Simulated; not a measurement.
The system is Co2Ge.

```xyz
6
Lattice="4.0053 0.0000 0.0000 -2.0026 3.4687 0.0000 0.0000 0.0000 5.0150" Properties=species:S:1:pos:R:3 pbc="T T T"
Ge    2.0026    1.1562    3.7613
Ge    0.0000    2.3124    1.2538
Co    0.0000    2.3124    3.7613
Co    0.0000    0.0000    0.0000
Co    0.0000    0.0000    2.5075
Co    2.0026    1.1562    1.2538
```

The cell is a database's computed one.

Base run:

- Program: an electronic-structure code
- Functional: PBEsol
- Potentials or basis: built-in PAW
- Cutoff: 420 eV (not typed: the program's choice for these potentials)
- k mesh: 7 × 7 × 5
- Occupations: fermi-dirac, width 0.05 eV
- Spin: collinear spin, ferromagnetic start
- Starting moments: [0.0, 0.0, 0.5, 0.5, 0.5, 0.5] μB
- Fixed moment: 2 μB

Its results: pressure -8.2 GPa; site moments Ge -0.02; Co +0.34, +0.73 μB.

Q: The run is repeated on the same cell with these changes: fixed moment from 2 μB to 6 μB; moments at the start from [0.0, 0.0, 0.5, 0.5, 0.5, 0.5] to [0.0, 0.0, 1.5, 1.5, 1.5, 1.5]. What comes out?

A: Pressure 1.3 GPa; site moments Ge +0.02; Co +1.20, +1.75 μB.

Caveats: the total moment is fixed, so each spin has its own Fermi level; the PAW data sets come from PBE, with cores solved anew for the run's functional, which leaves a small shift of forces and pressure; the thresholds are loose for stress.

Timing: of two timed runs behind this (PBEsol single point; inputs of 6 atoms), the shorter took 8.8 s of wall time and the longer 12 s, on 2 threads of Arm Neoverse V2. Launch command: `dft run input.yaml --threads 2 --pin off --max-ram 5632MiB --backend cpu --events-out ev --progress --plain --runs-dir out`. The hosts were shared, and the program was a development build.
